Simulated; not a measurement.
The cell is a 12-atom cell of BaH2 (Pnma) from a materials database; cell and atoms were relaxed with r2SCAN. Space group Pnma (No. 62), orthorhombic; conventional cell a = 6.806 Å, b = 4.151 Å, c = 7.857 Å, 18.50 Å³ an atom. Ba is surrounded by 9 H at 2.60–3.00 Å; H is surrounded by 5 Ba at 2.80–3.00 Å; H is surrounded by 4 Ba at 2.60–2.64 Å.

```yaml
crystal:
  lattice:
    - [6.80600, 0.00000, 0.00000]
    - [0.00000, 4.15111, 0.00000]
    - [0.00000, 0.00000, 7.85668]
  atoms:
    - { symbol: Ba, position: [0.76093, 0.25000, 0.38662] }
    - { symbol: Ba, position: [0.23907, 0.75000, 0.61338] }
    - { symbol: Ba, position: [0.26093, 0.25000, 0.11338] }
    - { symbol: Ba, position: [0.73907, 0.75000, 0.88662] }
    - { symbol: H, position: [0.52824, 0.25000, 0.68076] }
    - { symbol: H, position: [0.47176, 0.75000, 0.31924] }
    - { symbol: H, position: [0.02824, 0.25000, 0.81924] }
    - { symbol: H, position: [0.97176, 0.75000, 0.18076] }
    - { symbol: H, position: [0.35435, 0.75000, 0.92908] }
    - { symbol: H, position: [0.64565, 0.25000, 0.07092] }
    - { symbol: H, position: [0.85435, 0.75000, 0.57092] }
    - { symbol: H, position: [0.14565, 0.25000, 0.42908] }
```

The questions ask for values computed with an electronic-structure code on this geometry. No magnetic order and no zero-point or thermal motion.

**Question.** Is there a gap with r2SCAN, and of what kind?

**Answer.** With r2SCAN the valence top lies at Γ–X (0.56 of the way from Γ) and the conduction bottom at k = (0.417, 0.346, 0), 3.29 eV higher; the smallest vertical gap, at k = (0.417, 0.346, 0), is 3.84 eV.

**Question.** What does PBE+SOC give for the gap (4×6×4 mesh)?

**Answer.** PBE+SOC gives an indirect gap of 2.85 eV, from Γ–X (0.56 of the way from Γ) to k = (0.417, 0.346, 0); the least direct gap is 3.35 eV at k = (0.417, 0.346, 0). The gap differs by -0.44 eV from r2SCAN's.

**Question.** What does HSE06 give for the gap (2×4×2 mesh)?

**Answer.** With HSE06 the valence top lies at Γ and the conduction bottom at k = (0.417, 0.346, 0), 3.83 eV higher; the smallest vertical gap, at Γ–Z (0.60 of the way from Γ), is 4.43 eV. The gap differs by +0.54 eV from r2SCAN's.

**Question.** What does PBE0 give for the gap (2×4×2 mesh)?

**Answer.** With PBE0 the valence top lies at Γ and the conduction bottom at k = (0.417, 0.346, 0), 4.54 eV higher; the smallest vertical gap, at Γ–Z (0.60 of the way from Γ), is 5.15 eV. The gap differs by +1.25 eV from r2SCAN's.

Only the levels marked +SOC include spin-orbit coupling.

Where an edge lies off the special points, it is a point of the mesh or the k point where a search put PBE's edge or least direct gap, reused for the other functionals, whose own edges may lie a little apart.

Coordinates of k points refer to the reciprocal vectors of the primitive cell of the runs.

The meshes of the hybrids are coarse, so their gaps aren't converged to the digits shown.

PBE's own run along the path (2.89 eV) came before the search for the edges and missed one, so it isn't listed.

Run times: 7 timed runs behind this (inputs of 12 atoms) took 5.5 to 31 s of wall time each (median 14 s), on one NVIDIA H100 GPU, with 2 threads of AMD EPYC 7R13 (Zen 3). Of these: PBE band structure, 5.5 s; r2SCAN single point, 7.3 s; PBE relaxation, 14 s; r2SCAN relaxation, 16 s; PBE0 single point, 29 s; HSE06 single point, 31 s. This isn't a like-for-like benchmark. The hosts were shared, so the times are rough. The program was a development build.
